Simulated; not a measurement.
Relaxing CaCd2

Theory: DFT PBE, scalar-relativistic, plane waves, PAW. Cutoff 420 eV, Γ-centred k mesh, Gaussian smearing, no spin polarisation in the final step.

A relaxed cell is given with its space group left out.

```
CELL_PARAMETERS angstrom
6.09266 0.00000 0.00000
-3.04633 5.27640 0.00000
0.00000 0.00000 9.61175
ATOMIC_POSITIONS crystal
Ca 0.33333 0.66667 0.06024
Ca 0.66667 0.33333 0.56024
Ca 0.66667 0.33333 0.93976
Ca 0.33333 0.66667 0.43976
Cd 0.00000 0.00000 0.00000
Cd 0.00000 0.00000 0.50000
Cd 0.34165 0.17082 0.25000
Cd 0.17082 0.34165 0.75000
Cd 0.17082 0.82918 0.75000
Cd 0.82918 0.17082 0.25000
Cd 0.82918 0.65835 0.25000
Cd 0.65835 0.82918 0.75000
```

Formation energies are uncorrected and refer to the elements' standard structures at the same level.

(1) What space group does it have?

(2) What is its formation energy per atom?

(3) Is it a metal?

Answers

(1) P6_3/mmc (No. 194). Conventional cell: a = 6.093 Å, c = 9.612 Å. Ca is coordinated by 12 Cd at 3.44–3.56 Å and 4 Ca at 3.65–3.70 Å; Cd on Wyckoff site a (2 atoms of the primitive cell) is coordinated by 6 Cd at 3.00 Å and 6 Ca at 3.56 Å; around Cd on Wyckoff site h (6 atoms of the primitive cell) lie 6 Cd at 2.97–3.12 Å and 6 Ca at 3.44–3.55 Å.

(2) -0.34 eV/atom.

(3) Yes, bands cross the Fermi level on the 6×6×4 mesh.

The final run used a 6×6×4 mesh on its 12-atom cell and 0.10 eV smearing. The k mesh leaves about 4 meV/atom of noise in metals.

Cost: 2 runs of about 3.9 core-minutes in all, on Arm Neoverse V1 (shared hosts).